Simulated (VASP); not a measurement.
# AlN (P6_3mc) in VASP: notebook, part 2 of 2

VASP 6.6.1. Earlier steps stand in the parts before.

## 4. Single point, PBE

File INCAR:

```
SYSTEM = AlN
ALGO = Normal ; EDIFF = 1E-7
ENCUT = 200 ; GGA = PE
ISIF = 2 ; ISMEAR = 0
LASPH = .True. ; LCHARG = .False.
LREAL = .False. ; LWAVE = .False.
NBANDS = 16 ; NELM = 80
PREC = Accurate ; SIGMA = 0.02
```

File KPOINTS:

```
k-points
0
Gamma
  9 9 6
  0 0 0
```

File POSCAR:

```
AlN
1.0
    3.1130000000      0.0000000000      0.0000000000
   -1.5565000000      2.6959370800      0.0000000000
    0.0000000000      0.0000000000      4.9810000000
Al N
2 2
Direct
    0.3333333300      0.6666666700      0.0000000000
    0.6666666700      0.3333333300      0.5000000000
    0.3333333300      0.6666666700      0.3800000000
    0.6666666700      0.3333333300      0.8800000000
```

Potentials or basis: VASP PAW PBE potentials, release 64 (Al, N).

Run with:

```bash
> cat potpaw_PBE.64/Al/POTCAR potpaw_PBE.64/N/POTCAR > POTCAR
> mpirun -np 1 vasp_std > vasp.out
```

OUTCAR:

```text
SYSTEM = AlN
   EDIFF = 1E-7
   ENCUT = 200
   GGA = PE
   ISIF = 2
   ISMEAR = 0
   LASPH = .True.
   LREAL = .False.
   NELM = 80
   PREC = Accurate

 ion  position               nearest neighbor table
   1  0.333  0.667  0.000-   3 1.89   4 1.89   4 1.89   4 1.89   2 3.07   2 3.07   2 3.07   2 3.07
                             2 3.07   2 3.07
   2  0.667  0.333  0.500-   4 1.89   3 1.89   3 1.89   3 1.89   1 3.07   1 3.07   1 3.07   1 3.07
                             1 3.07   1 3.07
   3  0.333  0.667  0.380-   1 1.89   2 1.89   2 1.89   2 1.89
   4  0.667  0.333  0.880-   2 1.89   1 1.89   1 1.89   1 1.89

  LATTYP: Found a hexagonal cell.
 ALAT       =     3.1130000000
 C/A-ratio  =     1.6000642467

  Lattice vectors:

 A1 = (   3.1130000000,   0.0000000000,   0.0000000000)
 A2 = (  -1.5565000000,   2.6959370800,   0.0000000000)
 A3 = (   0.0000000000,   0.0000000000,   4.9810000000)

Analysis of symmetry for initial positions (statically):
=====================================================================
 Subroutine PRICEL returns:
 Original cell was already a primitive cell.

 Routine SETGRP: Setting up the symmetry group for a
 hexagonal supercell.

 Subroutine GETGRP returns: Found 12 space group operations
 (whereof  6 operations were pure point group operations)
 out of a pool of 24 trial point group operations.

The static configuration has the point symmetry C_3v.
 The point group associated with its full space group is C_6v.

Analysis of symmetry for dynamics (positions and initial velocities):
=====================================================================
 Subroutine PRICEL returns:
 Original cell was already a primitive cell.

 Routine SETGRP: Setting up the symmetry group for a
 hexagonal supercell.

 Subroutine GETGRP returns: Found 12 space group operations
 (whereof  6 operations were pure point group operations)
 out of a pool of 24 trial point group operations.

The dynamic configuration has the point symmetry C_3v.
 The point group associated with its full space group is C_6v.

 Subroutine INISYM returns: Found 12 space group operations
 (whereof  6 operations are pure point group operations),
 and found     1 'primitive' translations

----------------------------------------------------------------------------------------

                                     Primitive cell

  volume of cell :      41.8028

  direct lattice vectors                    reciprocal lattice vectors
     3.113000000  0.000000000  0.000000000     0.321233537  0.185464269  0.000000000
    -1.556500000  2.695937080  0.000000000     0.000000000  0.370928538  0.000000000
     0.000000000  0.000000000  4.981000000     0.000000000  0.000000000  0.200762899

  length of vectors
     3.113000000  3.112999998  4.981000000     0.370928538  0.370928538  0.200762899

  position of ions in fractional coordinates (direct lattice)
     0.333333330  0.666666670  0.000000000
     0.666666670  0.333333330  0.500000000
     0.333333330  0.666666670  0.380000000
     0.666666670  0.333333330  0.880000000

  ion indices of the primitive-cell ions
   primitive index   ion index
[... 21 lines left out ...]
     0.041214282  0.041214282  0.033460483

  Shift w.r.t. Gamma in fractional coordinates (k-lattice)
     0.000000000  0.000000000  0.000000000

 Subroutine IBZKPT returns following result:
 ===========================================

 Found     48 irreducible k-points:

 Following reciprocal coordinates:
            Coordinates               Weight
  0.000000  0.000000  0.000000      1.000000
  0.111111  0.000000  0.000000      6.000000
  0.222222  0.000000  0.000000      6.000000
  0.333333  0.000000  0.000000      6.000000
  0.444444  0.000000  0.000000      6.000000
  0.111111  0.111111  0.000000      6.000000
[... 16 lines left out ...]
  0.333333  0.222222  0.166667     24.000000
  0.333333  0.333333  0.166667      4.000000
 [... further k-points ...]
   k-points           NKPTS =     48   k-points in BZ     NKDIM =     48   number of bands    NBANDS=     16
   number of dos      NEDOS =    301   number of ions     NIONS =      4
   total plane-waves  NPLWV =   4704
   dimension x,y,z NGX =    14 NGY =   14 NGZ =   24
   dimension x,y,z NGXF=    28 NGYF=   28 NGZF=   48
   ions per type =               2   2
   NGX,Y,Z   is equivalent  to a cutoff of   7.48,  7.48,  8.01 a.u.
   NGXF,Y,Z  is equivalent  to a cutoff of  14.95, 14.95, 16.02 a.u.
 SYSTEM =  AlN
   PREC   = accura    normal or accurate (medium, high low for compatibility)
   ISTART =      0    job   : 0-new  1-cont  2-samecut
   ICHARG =      2    charge: 1-file 2-atom 10-const
   ISPIN  =      1    spin polarized calculation?
   LNONCOLLINEAR =      F non collinear calculations
   LSORBIT =      F    spin-orbit coupling
   LASPH  =      T    aspherical Exc in radial PAW
   ENCUT  =  200.0 eV  14.70 Ry    3.83 a.u.   3.59  3.59  5.74*2*pi/ulx,y,z
   NELM   =     80;   NELMIN=  2; NELMDL= -5     # of ELM steps
   EDIFF  = 0.1E-06   stopping-criterion for ELM
   LREAL  =      F    real-space projection
   EDIFFG = 0.1E-05   stopping-criterion for IOM
   NSW    =      0    number of steps for IOM
   IBRION =     -1    ionic relax: 0-MD 1-quasi-New 2-CG
   NFREE  =      0    steps in history (QN), initial steepest desc. (CG)
   ISIF   =      2    stress and relaxation
   ISYM   =      2    0-nonsym 1-usesym 2-fastsym
   POTIM  = 0.5000    time-step for ionic-motion
   TEBEG  =    0.0;   TEEND  =   0.0 temperature during run
   PSTRESS=    0.0 pullay stress
   NELECT =      16.0000    total number of electrons
   NUPDOWN=      -1.0000    fix difference up-down
   EMIN   =  10.00;   EMAX   =-10.00  energy-range for DOS
   EFERMI =   0.00;   METHOD = LEGACY
   ISMEAR =     0;   SIGMA  =   0.02  broadening in eV -4-tet -1-fermi 0-gaus
   EFERMI_NEDOS =   21; number of points for ismear=-14 and -15
   IALGO  =     38    algorithm
   IMIX   =      4    mixing-type and parameters
     AMIX     =   0.40;   BMIX     =  1.00
     AMIX_MAG =   1.60;   BMIX_MAG =  1.00
  volume/ion in A,a.u.               =      10.45        70.52
  Fermi-wavevector in a.u.,A,eV,Ry     =   1.188629  2.246183 19.222843  1.412839
  Thomas-Fermi vector in A             =   2.324754
   LORBIT       =      0    0 simple, 1 ext, 2 COOP (PROOUT), +10 PAW based schemes
   GGA     = PE    functional components
   LHFCALC =     F    Hartree Fock is set to
   AEXX    =    0.0000 exact exchange contribution
   IVDW    =     0    specifies the selected vdW correction
   LEPSILON=     F    determine dielectric tensor
   LRPA    =     F    only Hartree local field effects (RPA)
 non-spin polarized calculation
 Gauss-broadening in eV      SIGMA  =   0.02
  energy-cutoff  :      200.00
  volume of cell :       41.80
 maximum number of plane-waves:       287
   NGX =  7   NGY =  7   NGZ = 11

 number of electron      15.9999984 magnetization

 Free energy of the ion-electron system (eV)
  ---------------------------------------------------
  ext. energy  EPLUGINS =         0.00000000
  ---------------------------------------------------
  free energy    TOTEN  =       -30.17818924 eV

  energy without entropy =      -30.17818924  energy(sigma->0) =      -30.17818924

 E-fermi :   6.2995     XC(G=0): -10.9457

 val. band max:        6.1686539911   @ k =   0.1111   0.0000   0.0000
 cond. band min:       9.8715525838   @ k =   0.0000   0.0000   0.0000
 fundamental gap:      3.7028985927
 Fermi energy:         6.2994769915

 k-point     1 :       0.0000    0.0000    0.0000
  band No.  band energies     occupation
      1      -9.5735      2.00000
      2      -7.5980      2.00000
      3       0.2680      2.00000
      4       5.2950      2.00000
      5       5.2950      2.00000
      6       5.9648      2.00000
[... 433 lines left out ...]
      3       1.5922      2.00000
      4       2.0952      2.00000
      5       2.0952      2.00000
      6       3.5947      2.00000
[... 8 lines left out ...]
     15      19.5567      0.00000
     16      21.2183      0.00000

 [... further k-points ...]
[... 5 lines left out ...]
  --------------------------------------------------------------------------------------
  -------------------------------------------------------------------------------------
  Total      -18.0609142    -18.0609141    -17.5596893      0.0000000     -0.0000000      0.0000000
  in kB     -692.2212009   -692.2211999   -673.0107424      0.0000000     -0.0000000      0.0000000
  external PRESSURE =    -685.8177144 kB  Pullay stress =       0.0000000 kB

 VOLUME and BASIS-vectors are now :
 -----------------------------------------------------------------------------
  energy-cutoff  :      200.00
  volume of cell :       41.80
      direct lattice vectors                 reciprocal lattice vectors
     3.113000000  0.000000000  0.000000000     0.321233537  0.185464269  0.000000000
    -1.556500000  2.695937080  0.000000000     0.000000000  0.370928538  0.000000000
     0.000000000  0.000000000  4.981000000     0.000000000  0.000000000  0.200762899

 POSITION                                       TOTAL-FORCE (eV/Angst)
 -----------------------------------------------------------------------------------
     -0.00000      1.79729      0.00000         0.000000      0.000000     -0.167286
      1.55650      0.89865      2.49050        -0.000000     -0.000000     -0.167286
     -0.00000      1.79729      1.89278        -0.000000     -0.000000      0.167286
      1.55650      0.89865      4.38328        -0.000000      0.000000      0.167286
 -----------------------------------------------------------------------------------
    total drift:                               -0.000016     -0.000010     -0.002101

  FREE ENERGIE OF THE ION-ELECTRON SYSTEM (eV)
  ---------------------------------------------------
  free  energy   TOTEN  =       -30.1781892424 eV

  energy  without entropy=      -30.1781892424  energy(sigma->0) =      -30.17818924
```

stdout:

```text
POSCAR found type information on POSCAR AlN
 POSCAR found :  2 types and       4 ions
 scaLAPACK will be used
 LDA part: xc-table for (Slater+PW92), standard interpolation
 POSCAR, INCAR and KPOINTS ok, starting setup
 FFT: planning ... GRIDC
 FFT: planning ... GRID_SOFT
 FFT: planning ... GRID
 WAVECAR not read
 entering main loop
```

Wall time 4.9 s (1 thread of AMD EPYC 9R14 (Zen 4), shared host); peak memory 0.08 GiB.

The run converged, but a check on its numbers failed (symmetry, net force, bounds or a known fault of this set-up), so they aren't taken as properties of the crystal.

Caveat: the cutoff lies under the usual one of these potentials, so the numbers hold a large basis-set error; the pressure on the cell as given is tens of GPa; an odd mesh through Γ misses points on the zone boundary, where band edges often lie.

## 5. How close it comes

Step 2. Against the measured gap of AlN, 6.034 eV (an exciton energy, a little under the gap; 10 K; quoted in “Self-assembly of well-separated AlN nanowires directly on sputtered metallic TiN films”, 2019, arxiv:1910.07391), the calculated 4.22 eV is off by -1.81 eV. 2 values of this kind are on record (6.034 to 6.0343 eV); this one was drawn at random. The value is that of PBE on a finite k mesh, which can miss the band edges, without temperature or zero-point motion. Semilocal functionals fall short of measured gaps as a rule.

Step 3. Against the measured gap of AlN, 6.0343 eV (an exciton energy, a little under the gap; 0 K; quoted in “Structural and optical properties of self-assembled AlN nanowires grown on SiO2/Si substrates by molecular beam epitaxy”, 2024, arxiv:2402.00216), the calculated 4.22 eV is off by -1.81 eV. 2 values of this kind are on record (6.034 to 6.0343 eV); this one was drawn at random. The value is that of PBE on a finite k mesh, which can miss the band edges, without temperature or zero-point motion. Semilocal functionals fall short of measured gaps as a rule.
